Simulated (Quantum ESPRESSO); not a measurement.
# InP (P6_3mc) in Quantum ESPRESSO: reference runs

Aim: a first look at InP with PBE, on the cell as given and on a disturbed one.

Everything below comes from runs of Quantum ESPRESSO 7.5. Logs are shortened: lines on timing, memory, paths and dates and some standing lists are left out, and cuts for length are marked.

### 1 The structure

Symmetry: P6_3mc, No. 186, hexagonal system. The conventional cell has a = 4.168 Å, b = 4.168 Å, c = 6.840 Å, α = 90.00°, β = 90.00°, γ = 120.00°. In (site symmetry 3m) has 4 P at 2.55 to 2.56 Å as nearest neighbours. Around P (site symmetry 3m) lie 4 In at 2.55 to 2.56 Å.

Measurements of this composition are mostly on another form, of space group No. 216.

### 2 Single point, PBE

pw.in

```
&CONTROL
  calculation = 'scf'
  prefix = 'pwscf'
  outdir = './tmp'
  pseudo_dir = './pseudo'
  tprnfor = .true.
  tstress = .true.
  disk_io = 'low'
/
&SYSTEM
  ibrav = 0
  nat = 4
  ntyp = 2
  ecutwfc = 55
  ecutrho = 440
  nbnd = 26
  occupations = 'smearing'
  smearing = 'fd'
  degauss = 0.00367493
/
&ELECTRONS
  conv_thr = 8d-10
  electron_maxstep = 120
  mixing_beta = 0.5
/
ATOMIC_SPECIES
In   114.8180 In.pbe-dn-rrkjus_psl.0.2.2.UPF
P     30.9738 P.pbe-n-rrkjus_psl.1.0.0.UPF
CELL_PARAMETERS angstrom
   4.1681106533    0.0000000000    0.0000000000
  -2.0840553266    3.6096897115    0.0000000000
   0.0000000000    0.0000000000    6.8399900700
ATOMIC_POSITIONS crystal
In     0.3333333333    0.6666666667    0.0001962500
In     0.6666666667    0.3333333333    0.5001962500
P      0.3333333333    0.6666666667    0.3748047500
P      0.6666666667    0.3333333333    0.8748047500
K_POINTS automatic
7 7 4 0 0 0
```

pp_density.in

```
&INPUTPP
  prefix = 'pwscf'
  outdir = './tmp'
  filplot = 'density.dat'
  plot_num = 0
/
&PLOT
  nfile = 1
  filepp(1) = 'density.dat'
  iflag = 3
  output_format = 6
  fileout = 'density.cube'
/
```

pp_potential.in

```
&INPUTPP
  prefix = 'pwscf'
  outdir = './tmp'
  filplot = 'potential.dat'
  plot_num = 11
/
&PLOT
  nfile = 1
  filepp(1) = 'potential.dat'
  iflag = 3
  output_format = 6
  fileout = 'potential.cube'
/
```

Potentials or basis: SSSP 1.3 efficiency PBE.

Command:

```console
$ OMP_NUM_THREADS=1 pw.x -in pw.in > pw.out
$ OMP_NUM_THREADS=1 pp.x -in pp_density.in > pp_density.out
$ OMP_NUM_THREADS=1 pp.x -in pp_potential.in > pp_potential.out
```

pw.out:

```text
This program is part of the open-source Quantum ESPRESSO suite
     for quantum simulation of materials; please cite
         "P. Giannozzi et al., J. Phys.:Condens. Matter 21 395502 (2009);
         "P. Giannozzi et al., J. Phys.:Condens. Matter 29 465901 (2017);
         "P. Giannozzi et al., J. Chem. Phys. 152 154105 (2020);
     in publications or presentations arising from this work. More details at

     file In.pbe-dn-rrkjus_psl.0.2.2.UPF: wavefunction(s)  5S renormalized
     Message from routine setup:
     using ibrav=0 with symmetry is DISCOURAGED, use correct ibrav instead

     G-vector sticks info
     --------------------
     sticks:   dense  smooth     PW     G-vecs:    dense   smooth      PW
     Sum        1891     955    265               108297    38371    5829

     Using Slab Decomposition

     bravais-lattice index     =            0
     lattice parameter (alat)  =       7.8766  a.u.
     unit-cell volume          =     694.4823 (a.u.)^3
     number of atoms/cell      =            4
     number of atomic types    =            2
     number of electrons       =        36.00
     number of Kohn-Sham states=           26
     kinetic-energy cutoff     =      55.0000  Ry
     charge density cutoff     =     440.0000  Ry
     scf convergence threshold =      8.0E-10
     mixing beta               =       0.5000
     number of iterations used =            8  plain     mixing
     Exchange-correlation= PBE
                           (   1   4   3   4   0   0   0)

     celldm(1)=   7.876588  celldm(2)=   0.000000  celldm(3)=   0.000000
     celldm(4)=   0.000000  celldm(5)=   0.000000  celldm(6)=   0.000000

     crystal axes: (cart. coord. in units of alat)
               a(1) = (   1.000000   0.000000   0.000000 )
               a(2) = (  -0.500000   0.866025   0.000000 )
               a(3) = (   0.000000   0.000000   1.641029 )

     reciprocal axes: (cart. coord. in units 2 pi/alat)
               b(1) = (  1.000000  0.577350 -0.000000 )
               b(2) = (  0.000000  1.154701  0.000000 )
               b(3) = (  0.000000 -0.000000  0.609374 )

     PseudoPot. # 1 for In read from file:
     In.pbe-dn-rrkjus_psl.0.2.2.UPF
     Pseudo is Ultrasoft + core correction, Zval = 13.0
     Generated using "atomic" code by A. Dal Corso  v.5.0.99 svn rev. 10869
     Using radial grid of 1241 points,  6 beta functions with:
                l(1) =   0
                l(2) =   0
                l(3) =   1
                l(4) =   1
                l(5) =   2
                l(6) =   2
     Q(r) pseudized with 0 coefficients

     PseudoPot. # 2 for P  read from file:
     P.pbe-n-rrkjus_psl.1.0.0.UPF
     Pseudo is Ultrasoft + core correction, Zval =  5.0
     Generated using "atomic" code by A. Dal Corso  v.5.1
     Using radial grid of 1147 points,  6 beta functions with:
                l(1) =   0
                l(2) =   0
                l(3) =   1
                l(4) =   1
                l(5) =   2
                l(6) =   2
     Q(r) pseudized with 0 coefficients

     atomic species   valence    mass     pseudopotential
     In               13.00   114.81800     In( 1.00)
     P                 5.00    30.97380     P ( 1.00)

     12 Sym. Ops. (no inversion) found ( 6 have fractional translation)

   Cartesian axes

     site n.     atom                  positions (alat units)
         1        In     tau(   1) = (  -0.0000000   0.5773503   0.0003221  )
         2        In     tau(   2) = (   0.5000000   0.2886751   0.8208365  )
         3        P      tau(   3) = (  -0.0000000   0.5773503   0.6150654  )
         4        P      tau(   4) = (   0.5000000   0.2886751   1.4355799  )

     number of k points=    24  Fermi-Dirac smearing, width (Ry)=  0.0037
                       cart. coord. in units 2pi/alat
        k(    1) = (   0.0000000   0.0000000   0.0000000), wk =   0.0102041
        k(    2) = (   0.0000000   0.0000000   0.1523434), wk =   0.0204082
        k(    3) = (   0.0000000   0.0000000  -0.3046869), wk =   0.0102041
        k(    4) = (   0.0000000   0.1649572   0.0000000), wk =   0.0612245
        k(    5) = (   0.0000000   0.1649572   0.1523434), wk =   0.1224490
        k(    6) = (   0.0000000   0.1649572  -0.3046869), wk =   0.0612245
[... 16 lines left out ...]
        k(   23) = (   0.2857143   0.4948717   0.1523434), wk =   0.1224490
        k(   24) = (   0.2857143   0.4948717  -0.3046869), wk =   0.0612245

     Dense  grid:   108297 G-vectors     FFT dimensions: (  54,  54,  90)

     Smooth grid:    38371 G-vectors     FFT dimensions: (  40,  40,  64)

     Initial potential from superposition of free atoms

     starting charge      35.9922, renormalised to      36.0000
     Starting wfcs are   26 randomized atomic wfcs

     Self-consistent Calculation

     iteration #  1     ecut=    55.00 Ry     beta= 0.50
     Davidson diagonalization with overlap
     ethr =  1.00E-02,  avg # of iterations =  5.2

     Threshold (ethr) on eigenvalues was too large:
     Diagonalizing with lowered threshold

     Davidson diagonalization with overlap
     ethr =  5.76E-04,  avg # of iterations =  2.6

     total energy              =    -317.78699366 Ry
     estimated scf accuracy    <       0.21418600 Ry

     iteration #  2     ecut=    55.00 Ry     beta= 0.50
     Davidson diagonalization with overlap
     ethr =  5.95E-04,  avg # of iterations =  2.2

     total energy              =    -317.83735505 Ry
     estimated scf accuracy    <       0.01411396 Ry

     iteration #  3     ecut=    55.00 Ry     beta= 0.50
     Davidson diagonalization with overlap
     ethr =  3.92E-05,  avg # of iterations =  5.2

     total energy              =    -317.84006936 Ry
     estimated scf accuracy    <       0.00297140 Ry

     iteration #  4     ecut=    55.00 Ry     beta= 0.50
     Davidson diagonalization with overlap
     ethr =  8.25E-06,  avg # of iterations =  4.5

     total energy              =    -317.84050680 Ry
     estimated scf accuracy    <       0.00013771 Ry

     iteration #  5     ecut=    55.00 Ry     beta= 0.50
     Davidson diagonalization with overlap
     ethr =  3.83E-07,  avg # of iterations =  4.9

     total energy              =    -317.84060338 Ry
     estimated scf accuracy    <       0.00001583 Ry

     iteration #  6     ecut=    55.00 Ry     beta= 0.50
     Davidson diagonalization with overlap
     ethr =  4.40E-08,  avg # of iterations =  2.4

     total energy              =    -317.84060425 Ry
     estimated scf accuracy    <       0.00000414 Ry

     iteration #  7     ecut=    55.00 Ry     beta= 0.50
     Davidson diagonalization with overlap
     ethr =  1.15E-08,  avg # of iterations =  3.0

     total energy              =    -317.84060578 Ry
     estimated scf accuracy    <       0.00000016 Ry

     iteration #  8     ecut=    55.00 Ry     beta= 0.50
     Davidson diagonalization with overlap
     ethr =  4.57E-10,  avg # of iterations =  4.6

     total energy              =    -317.84060583 Ry
     estimated scf accuracy    <       0.00000008 Ry

     iteration #  9     ecut=    55.00 Ry     beta= 0.50
     Davidson diagonalization with overlap
     ethr =  2.29E-10,  avg # of iterations =  3.5

     total energy              =    -317.84060586 Ry
     estimated scf accuracy    <       0.00000006 Ry

     iteration # 10     ecut=    55.00 Ry     beta= 0.50
     Davidson diagonalization with overlap
     ethr =  1.55E-10,  avg # of iterations =  2.0

     total energy              =    -317.84060586 Ry
     estimated scf accuracy    <          2.7E-09 Ry

     iteration # 11     ecut=    55.00 Ry     beta= 0.50
     Davidson diagonalization with overlap
     ethr =  7.59E-12,  avg # of iterations =  5.0

     End of self-consistent calculation

          k = 0.0000 0.0000 0.0000 (  4759 PWs)   bands (ev):

    -7.6788  -7.5693  -7.5633  -7.5633  -7.5425  -7.5425  -7.4445  -7.4445
    -7.4129  -7.4129  -4.7720  -3.1150   0.9813   5.6465   5.6465   6.5463
     6.6500   6.6500   7.3064   7.8453  10.5999  10.5999  10.8942  12.0881
    12.0881  14.2964

          k = 0.0000 0.0000 0.1523 (  4801 PWs)   bands (ev):

    -7.6631  -7.5857  -7.5610  -7.5610  -7.5462  -7.5462  -7.4392  -7.4392
    -7.4169  -7.4169  -4.6012  -3.4791   1.6538   5.0206   5.7710   5.7710
     6.4743   6.4743   8.0054   8.3973  10.7562  10.7562  10.7736  11.7670
    11.7670  13.4307

          k = 0.0000 0.0000-0.3047 (  4854 PWs)   bands (ev):

    -7.6248  -7.6248  -7.5543  -7.5543  -7.5543  -7.5543  -7.4274  -7.4274
    -7.4274  -7.4274  -4.1218  -4.1218   3.1853   3.1853   6.0979   6.0979
     6.0979   6.0979   8.4143   8.4143  11.1909  11.1909  11.1909  11.1909
    11.8178  11.8178

          k = 0.0000 0.1650 0.0000 (  4762 PWs)   bands (ev):

    -7.6892  -7.5875  -7.5602  -7.5543  -7.5314  -7.5309  -7.4484  -7.4434
    -7.4193  -7.4104  -4.5720  -2.9716   1.0799   4.4795   5.1503   5.3294
     6.3285   6.4444   8.4314   8.7746  10.3693  10.9592  11.1780  12.0331
    12.6925  13.2250

          k = 0.0000 0.1650 0.1523 (  4783 PWs)   bands (ev):

    -7.6753  -7.6050  -7.5540  -7.5513  -7.5351  -7.5347  -7.4435  -7.4383
    -7.4231  -7.4149  -4.4065  -3.3206   1.6966   4.4149   4.6917   5.4638
     5.9580   6.2421   8.8067   9.0486  10.3946  11.0428  11.1774  11.5857
    12.3516  13.2902

          k = 0.0000 0.1650-0.3047 (  4802 PWs)   bands (ev):

    -7.6412  -7.6412  -7.5441  -7.5441  -7.5434  -7.5434  -7.4328  -7.4328
    -7.4262  -7.4262  -3.9417  -3.9417   3.0424   3.0424   5.2161   5.2161
     5.8209   5.8209   9.2148   9.2148  10.6609  10.6609  11.7135  11.7135
    12.0331  12.0331

          k = 0.0000 0.3299 0.0000 (  4786 PWs)   bands (ev):

    -7.7128  -7.6376  -7.5442  -7.5384  -7.5061  -7.5051  -7.4567  -7.4353
    -7.4324  -7.4044  -4.0201  -2.6314   1.1638   3.1671   3.4712   4.7763
     5.6703   6.0155   8.7608   9.1058  10.7350  11.2587  11.4021  12.8852
    13.4512  13.5061
[... 87 lines left out ...]
    -7.7184  -7.6902  -7.5280  -7.5206  -7.4987  -7.4920  -7.4520  -7.4356
    -7.4232  -7.4078  -2.9682  -2.5478   0.9473   1.4688   3.6054   4.2763
     4.7510   5.0898   8.9946   9.5449  10.6784  10.8428  11.3596  13.4565
    13.9515  14.6220

          k = 0.1429 0.5774-0.3047 (  4790 PWs)   bands (ev):

    -7.7035  -7.7035  -7.5148  -7.5148  -7.5072  -7.5072  -7.4400  -7.4400
    -7.4170  -7.4170  -2.7584  -2.7584   1.0441   1.0441   4.1780   4.1780
     5.1111   5.1111   8.8822   8.8822  10.4864  10.4864  12.3029  12.3029
    14.2600  14.2600

          k = 0.2857 0.4949 0.0000 (  4771 PWs)   bands (ev):

    -7.7128  -7.6907  -7.5415  -7.5089  -7.4945  -7.4925  -7.4449  -7.4433
    -7.4300  -7.4095  -2.9409  -2.4572   1.1948   1.7796   3.0164   3.7675
     4.5398   4.5630   9.4216  10.5652  10.8479  12.1737  12.4794  12.9505
    13.3888  14.0011

          k = 0.2857 0.4949 0.1523 (  4769 PWs)   bands (ev):

    -7.7085  -7.6927  -7.5321  -7.5111  -7.4991  -7.4979  -7.4432  -7.4388
    -7.4271  -7.4166  -2.8672  -2.5203   1.0782   1.4865   3.1844   4.2204
     4.3261   4.9982   9.6626   9.9171  10.4023  11.8384  11.9435  12.8308
    13.6666  13.8874

          k = 0.2857 0.4949-0.3047 (  4764 PWs)   bands (ev):

    -7.6994  -7.6994  -7.5139  -7.5139  -7.5071  -7.5071  -7.4380  -7.4380
    -7.4245  -7.4245  -2.6890  -2.6890   1.1150   1.1150   3.6453   3.6453
     5.1769   5.1769   9.1822   9.1822  11.3437  11.3437  12.0429  12.0429
    13.4026  13.4026

     the Fermi energy is     6.9997 ev

!    total energy              =    -317.84060587 Ry
     estimated scf accuracy    <          4.2E-10 Ry
     smearing contrib. (-TS)   =      -0.00000127 Ry
     internal energy E=F+TS    =    -317.84060460 Ry

     The total energy is F=E-TS. E is the sum of the following terms:
     one-electron contribution =    -123.20570080 Ry
     hartree contribution      =      87.37339290 Ry
     xc contribution           =    -104.06139350 Ry
     ewald contribution        =    -177.94690320 Ry

     convergence has been achieved in  11 iterations

     Forces acting on atoms (cartesian axes, Ry/au):

     atom    1 type  1   force =    -0.00000000    0.00000000    0.00006200
     atom    2 type  1   force =     0.00000000   -0.00000000    0.00006200
     atom    3 type  2   force =     0.00000000   -0.00000000   -0.00006200
     atom    4 type  2   force =     0.00000000    0.00000000   -0.00006200

     Total force =     0.000124     Total SCF correction =     0.000006

     Computing stress (Cartesian axis) and pressure

          total   stress  (Ry/bohr**3)                   (kbar)     P=       17.85
   0.00012147  -0.00000000   0.00000000           17.87       -0.00        0.00
  -0.00000000   0.00012147   0.00000000           -0.00       17.87        0.00
   0.00000000   0.00000000   0.00012117            0.00        0.00       17.83

=------------------------------------------------------------------------------=
   JOB DONE.
=------------------------------------------------------------------------------=
```

Wall time 74 s (1 thread of Arm Neoverse V2, shared host); peak memory 0.46 GiB.

What came out:

| Quantity | Value |
| --- | --- |
| Free energy | -4324.4417 eV |
| Pressure | 1.8 GPa |
| Band gap on the k mesh | 0.66 eV, direct |

Caveat: spin-orbit coupling is left out, which moves the levels of the heavy elements. PBE gaps usually lie below the measured ones, often by a third to a half.

### 3 Single point, PBE (atoms moved at random, drawn with an rms of 0.05 Å)

Changes to pw.in since step 2:

```diff
@@ -7,3 +7,3 @@
   tstress = .true.
-  disk_io = 'low'
+  disk_io = 'nowf'
 /
@@ -33,6 +33,6 @@
 ATOMIC_POSITIONS crystal
-In     0.3333333333    0.6666666667    0.0001962500
-In     0.6666666667    0.3333333333    0.5001962500
-P      0.3333333333    0.6666666667    0.3748047500
-P      0.6666666667    0.3333333333    0.8748047500
+In     0.3224180000    0.6639400000    0.0104460000
+In     0.6614940000    0.3226800000    0.5011920000
+P      0.3433090000    0.6647450000    0.3725540000
+P      0.6745280000    0.3454040000    0.8766760000
 K_POINTS automatic
```

Potentials or basis: SSSP 1.3 efficiency PBE.

Command:

```console
$ OMP_NUM_THREADS=1 pw.x -in pw.in > pw.out
```

pw.out:

```text
This program is part of the open-source Quantum ESPRESSO suite
     for quantum simulation of materials; please cite
         "P. Giannozzi et al., J. Phys.:Condens. Matter 21 395502 (2009);
         "P. Giannozzi et al., J. Phys.:Condens. Matter 29 465901 (2017);
         "P. Giannozzi et al., J. Chem. Phys. 152 154105 (2020);
     in publications or presentations arising from this work. More details at

     file In.pbe-dn-rrkjus_psl.0.2.2.UPF: wavefunction(s)  5S renormalized

     G-vector sticks info
     --------------------
     sticks:   dense  smooth     PW     G-vecs:    dense   smooth      PW
     Sum        1891     955    265               108297    38371    5829

     Using Slab Decomposition

     bravais-lattice index     =            0
     lattice parameter (alat)  =       7.8766  a.u.
     unit-cell volume          =     694.4823 (a.u.)^3
     number of atoms/cell      =            4
     number of atomic types    =            2
     number of electrons       =        36.00
     number of Kohn-Sham states=           26
     kinetic-energy cutoff     =      55.0000  Ry
     charge density cutoff     =     440.0000  Ry
     scf convergence threshold =      8.0E-10
     mixing beta               =       0.5000
     number of iterations used =            8  plain     mixing
     Exchange-correlation= PBE
                           (   1   4   3   4   0   0   0)

[... 237 lines left out ...]
     Davidson diagonalization with overlap
     ethr =  1.62E-11,  avg # of iterations =  4.3

     End of self-consistent calculation

          k = 0.0000 0.0000 0.0000 (  4759 PWs)   bands (ev):

    -7.7076  -7.6143  -7.6014  -7.5928  -7.5256  -7.5014  -7.4804  -7.4798
    -7.3998  -7.3978  -4.7751  -3.0764   0.8592   5.6132   5.6480   6.4428
     6.6970   6.7320   7.2899   7.9341  10.5487  10.6161  10.9485  12.0832
    12.2093  14.2193
[... 493 lines left out ...]
    -7.7570  -7.6645  -7.5637  -7.5514  -7.5147  -7.4967  -7.4891  -7.4605
    -7.4162  -7.3862  -3.4345  -2.6461   1.1703   2.1773   3.6698   4.1928
     5.0938   5.3746   8.9270   9.8231  10.4479  11.0996  11.7130  12.5114
    13.3998  13.8683

          k =-0.2857-0.3299-0.1523 (  4790 PWs)   bands (ev):

    -7.7523  -7.6724  -7.5776  -7.5390  -7.5294  -7.4921  -7.4780  -7.4547
    -7.4162  -7.3891  -3.4350  -2.6517   1.2452   2.1362   3.6510   4.1433
     5.0914   5.3870   9.0359   9.6925  10.5463  11.0641  11.8084  12.4502
    13.3651  13.8349
[... 178 lines left out ...]
    -7.7584  -7.6783  -7.5675  -7.5352  -7.5242  -7.4857  -7.4750  -7.4691
    -7.4086  -7.3959  -2.8121  -2.5891   1.0375   1.2196   3.5670   3.8124
     5.0720   5.2046   9.0082   9.2828  11.2184  11.3331  11.9829  12.2198
    13.3182  13.5596

     the Fermi energy is     7.0239 ev

!    total energy              =    -317.83605291 Ry
     estimated scf accuracy    <          1.4E-10 Ry
     smearing contrib. (-TS)   =      -0.00000252 Ry
     internal energy E=F+TS    =    -317.83605039 Ry

     The total energy is F=E-TS. E is the sum of the following terms:
     one-electron contribution =    -123.31930234 Ry
     hartree contribution      =      87.42120445 Ry
     xc contribution           =    -104.06225588 Ry
     ewald contribution        =    -177.87569662 Ry

     convergence has been achieved in  10 iterations

     Forces acting on atoms (cartesian axes, Ry/au):

     atom    1 type  1   force =     0.01466993    0.01446033   -0.02992517
     atom    2 type  1   force =     0.01240729    0.00953512    0.00468908
     atom    3 type  2   force =    -0.01263398   -0.00816175    0.02404724
     atom    4 type  2   force =    -0.01444324   -0.01583370    0.00118885

     Total force =     0.053403     Total SCF correction =     0.000021

     Computing stress (Cartesian axis) and pressure

          total   stress  (Ry/bohr**3)                   (kbar)     P=       19.45
   0.00010952  -0.00000241   0.00005432           16.11       -0.35        7.99
  -0.00000241   0.00007174   0.00004272           -0.35       10.55        6.28
   0.00005432   0.00004272   0.00021542            7.99        6.28       31.69

=------------------------------------------------------------------------------=
   JOB DONE.
=------------------------------------------------------------------------------=
```

Wall time 3.5 min (1 thread of Arm Neoverse V2, shared host); peak memory 0.59 GiB.

What came out:

```
Free energy            : -4324.3798 eV
Pressure               : 1.9 GPa
Largest force          : 0.934 eV/Å
Band gap on the k mesh : 0.56 eV, direct
```

Forces in eV/Å, atoms in the order of the input:
```
In   0.377  0.372 -0.769
In   0.319  0.245  0.121
P   -0.325 -0.210  0.618
P   -0.371 -0.407  0.031
```

Caveat: spin-orbit coupling is left out, which moves the levels of the heavy elements.
